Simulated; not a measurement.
## V as a strained film

All numbers below come from DFT PBE, scalar-relativistic, plane waves, PAW. Settings: 420 eV cutoff, 18×18×18 k-mesh, Gaussian smearing of 0.10 eV, no spin polarisation.

The relaxed crystal:

```yaml
crystal:
  lattice:
    - [2.99718, 0.00000, 0.00000]
    - [0.00000, 2.99718, 0.00000]
    - [0.00000, 0.00000, 2.99718]
  atoms:
    - { symbol: V, position: [0.00000, 0.00000, 0.00000] }
    - { symbol: V, position: [0.50000, 0.50000, 0.50000] }
```

The a-b plane is strained alike in both directions, as on a substrate, while c and the atoms relax within the symmetry that the strain leaves. Stress is positive in compression; energies are free energies at the smearing used, per atom. In a metal the modulus and the response of c depend on the k mesh and the smearing, and in simple metals such as Al they can be off by tens of per cent.

| strain (%) | c (Å) | σ in plane (GPa) | ΔE (meV/atom) |
| --- | --- | --- | --- |
| -6.0 | 3.2167 | 18.28 | 89.02 |
| -4.0 | 3.1330 | 11.73 | 38.49 |
| -2.0 | 3.0601 | 5.65 | 9.18 |
| +0.0 | 2.9972 | -0.05 | 0.00 |
| +2.0 | 2.9345 | -4.76 | 8.52 |
| +4.0 | 2.8602 | -7.51 | 29.63 |
| +6.0 | 2.7974 | -10.35 | 59.03 |

Problem. Get the biaxial modulus twice, from the stresses and from the energies of the innermost pair.

Solution. From stress: M = −Δσ/Δε = (5.65 − (-4.76)) / 0.040 = 260 GPa. Two in-plane directions each store σε/2, so the energy density is Mε²: M = (mean ΔE)/(V ε²) = 8.85 meV / (13.462 Å³ × 0.020²) × 0.16022 GPa Å³/meV = 263 GPa. The two agree.

Problem. How well does Mε², with M from the stresses, predict the outermost points?

Solution. 78.7 meV predicted against 89.0 computed at -6.0 %; 78.7 meV predicted against 59.0 computed at +6.0 %. Compression costs more than stretching, the usual sign of bonds that stiffen as they shorten.

Problem. How does c respond, and up to what thickness can a film with 1 % or 2 % misfit stay coherent on a thick substrate?

Solution. c answers with ε_c = −1.05 ε. In an isotropic solid that ratio is 2ν/(1 − ν), so ν = r/(2 + r) = 0.34. A film of thickness h stores Mε²h per area, 26.0 mJ/m² per nm at 1 %. The Matthews–Blakeslee balance for pure edge misfit dislocations, h = b/(8πf(1 + ν)) × (ln(h/b) + 1), with b taken as the in-plane vector a = 3.00 Å, solved by iteration, gives 2.9 nm at f = 1 % and 1.0 nm at 2 %. This is an isotropic estimate in which the moduli cancel; the real Burgers vector, glide system, anisotropy and slow kinetics can shift it by a factor of a few, mostly upward.

Wall time of the runs with 2 atoms in the input, where recorded: PBE single point, 5.6 s on one thread of Arm Neoverse V1; PBE cell relaxation (6 runs), 55 to 90 s each on one thread of Intel Xeon Platinum 8259CL (Skylake/Cascade Lake). Launch command: `dft run input.yaml --threads 1 --pin off --max-ram 2560MiB --backend cpu --events-out ev --progress --plain --runs-dir out`. This isn't a like-for-like benchmark. The hosts were shared, so the times are rough. The program was a development build.
